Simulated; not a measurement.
## Ti4Bi2O11: gradients before and after relaxing the atoms

Start: a structure deposited in the COD.

```cif
data_Ti4Bi2O11
_symmetry_space_group_name_H-M 'C2/m'
_symmetry_Int_Tables_number 12
_cell_length_a 14.6412
_cell_length_b 3.8032
_cell_length_c 10.1483
_cell_angle_alpha 90.000
_cell_angle_beta 132.586
_cell_angle_gamma 90.000
loop_
_atom_site_label
_atom_site_type_symbol
_atom_site_symmetry_multiplicity
_atom_site_Wyckoff_symbol
_atom_site_fract_x
_atom_site_fract_y
_atom_site_fract_z
Ti1 Ti 4 i 0.6621 0.0000 0.2172
Ti3 Ti 4 i 0.6204 0.0000 0.5333
Bi Bi 4 i 0.1088 0.0000 0.8579
O7 O 4 i 0.2006 0.0000 0.2418
O9 O 4 i 0.8551 0.0000 0.4296
O11 O 2 b 0.5000 0.0000 0.0000
O12 O 4 i 0.4369 0.0000 0.3333
O14 O 4 i 0.6225 0.0000 0.3497
O16 O 4 i 0.7109 0.0000 0.0551
```

One atom of each set is listed; the run and its k-mesh use a cell of 17 atoms with edges of 7.56, 7.56, 10.15 Å.

Computed with an electronic-structure code: DFT, PBE, plane waves and PAW, scalar-relativistic, 420 eV cutoff, Γ-centred 7×7×4 k-points, Fermi–Dirac smearing 0.02 eV.

The largest force at the start is 0.46 eV/Å. Relaxing the ions at fixed cell moves them by 0.043 Å at most (atom 17, O) and 0.024 Å rms.

| site | moved (Å) | first shell before | first shell after | V_zz before (10²¹ V/m²) | η before |
| --- | --- | --- | --- | --- | --- |
| Ti1 | 0.004 | 6 O at 1.79–2.19 Å | 6 O at 1.80–2.22 Å | 0.62 | 0.64 |
| Ti3 | 0.015 | 6 O at 1.88–2.02 Å | 6 O at 1.88–2.02 Å | 2.57 | 0.10 |
| Bi | 0.013 | 5 O at 2.14–2.46 Å | 5 O at 2.16–2.46 Å | -49.2 | 0.56 |
| O7 | 0.024 | 3 Ti at 1.95–2.00 Å | 3 Ti at 1.95–2.01 Å | -2.50 | 0.63 |
| O9 | 0.003 | 3 Ti at 1.92–2.09 Å | 3 Ti at 1.92–2.09 Å | -2.52 | 0.08 |
| O11 | 0.000 | 2 Ti at 1.85 Å, angle 180° | 2 Ti at 1.85 Å, angle 180° | -1.97 | 0.29 |
| O12 | 0.020 | 2 Ti at 1.99–2.02 Å, angle 102°; also 2 Bi at 2.46 Å | 2 Ti at 1.99–2.02 Å, angle 100°; also 2 Bi at 2.46 Å | -3.02 | 0.72 |
| O14 | 0.039 | 2 Ti at 1.79–1.88 Å, angle 167° | 2 Ti at 1.80–1.88 Å, angle 169° | 1.01 | 0.38 |
| O16 | 0.043 | 3 Bi at 2.14–2.41 Å, 1 Ti at 2.19 Å | 3 Bi at 2.16–2.38 Å, 1 Ti at 2.22 Å | 4.46 | 0.49 |

Task: How do the gradients change?

Result: 

```
site  V_zz after  η after  change of V_zz
 Ti1       -0.40     0.31               –
 Ti3        2.98     0.15           +0.41
  Bi       -44.9     0.70           +4.30
  O7       -2.58     0.57           -0.08
  O9       -2.64     0.05           -0.12
 O11       -1.74     0.20           +0.23
 O12       -2.97     0.75           +0.05
 O14        1.11     0.20           +0.10
 O16        4.32     0.60           -0.14
```

The largest change of V_zz along a kept axis is on Bi, from -49.2 to -44.9. In per cent, |V_zz| changes by +16 on Ti, -9 on Bi, -12 to +10 on O (all sites that start above 0.5, bar those whose gradient vanishes or changes sign or whose main axis turns by over 40°). Where |V_zz| stays above 0.1 and the axes keep their order, η moves most on O14, from 0.38 to 0.20. On Ti1 the largest principal value lies along another axis in the second run, so the two V_zz can't be compared directly.

Spin–orbit coupling is left out, which by the program's warning shifts gradients at and beside heavy atoms such as Bi by some per cent, and by up to a factor of two.
Before: At this cell the principal stresses reach 5 GPa in size with PBE, which can matter for small gradients.

Of two timed runs behind this (inputs of 17 atoms), the shorter needed 2 min of wall time and the longer 9.5 min, on one thread of Arm Neoverse V1. Launch command: `dft run input.yaml --threads 1 --pin off --max-ram 3072MiB --backend cpu --events-out ev --progress --plain --runs-dir out`. The hosts were shared, and the program was a development build.
